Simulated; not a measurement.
Wanted: the native input for a run.

```yaml
Task: single point
Functional: PBE0
Potentials_or_basis: all-electron PAW datasets made for the crystal
Cutoff: 270 eV (chosen from the basis error)
k_mesh: 6 × 6 × 6
Occupations: fermi-dirac, width 0.05 eV
Spin: no spin polarisation
```

The system is InTe.

```xyz
2
Lattice="0.0000 3.0800 3.0800 3.0800 0.0000 3.0800 3.0800 3.0800 0.0000" Properties=species:S:1:pos:R:3 pbc="T T T"
Te    3.0800    3.0800    3.0800
In    0.0000    0.0000    0.0000
```

The input as run:

input.yaml

```yaml
crystal:
  lattice:
    - [0.0, 3.08, 3.08]
    - [3.08, 0.0, 3.08]
    - [3.08, 3.08, 0.0]
  atoms:
    - { symbol: Te, position: [0.5, 0.5, 0.5] }
    - { symbol: In, position: [0.0, 0.0, 0.0] }
kpoints:
  mp_grid: { grid: [6, 6, 6] }
scf:
  occupations: { method: fermi_dirac, width: 0.05 }
hamiltonian:
  xc: pbe0
  pseudopotentials: { kind: all_electron, datasets: crystal }
output:
  forces: true
  stress: true
```

Potentials or basis: all-electron PAW datasets made for the crystal.

Command:

```bash
$ dft run input.yaml --threads 2 --pin off --max-ram 8192MiB --backend cpu --events-out ev --progress --plain --runs-dir out
```

Results of the run:

```json
{"Pressure": "1.2 GPa", "Band gap on the k mesh": "none (metal or under the smearing width)"}
```

Caveat: the k mesh is thin for a metal, which can move the energy by tens of meV per atom.

Run time: 100 s on 2 threads of AMD EPYC 7R13 Processor (Zen 3), with other jobs on the host, peak memory 0.98 GiB.
